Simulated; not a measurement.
All numbers below come from DFT PBEsol, scalar-relativistic, plane waves, PAW.

Plane waves to 420 eV, a k mesh through Γ of 8×8×8 on the computed 2-atom cell and Gaussian smearing (0.02 eV); no spin polarisation.

```xyz
2
Lattice="-0.0561 2.7839 2.9178 2.7560 0.1057 2.7560 2.9178 2.7839 -0.0561" Properties=species:S:1:pos:R:3 pbc="T T T"
Ga   -0.0388   -0.0285   -0.0388
P     4.2521    4.2837    4.2521
```

Task: Is this geometry at equilibrium? Which atom feels the largest force?

Result: It isn't. Atom 2 (P) feels (-0.53, -0.78, -0.53) eV/Å, 1.081 eV/Å in size, and symmetry-related atoms feel the same size.

Task: Give all forces and the stress.

Result:
```tsv
atom	Fx	Fy	Fz
Ga1	0.527	0.784	0.527
P2	-0.527	-0.784	-0.527
```
Stress (GPa, compression positive):
```
-7.14 -0.90  5.20
-0.90 -4.17 -0.90
 5.20 -0.90 -7.14
```

Run time: the PBEsol single point behind this (2 atoms in its input) needed 16 s of wall time on one thread (processor not recorded). The program was a development build.
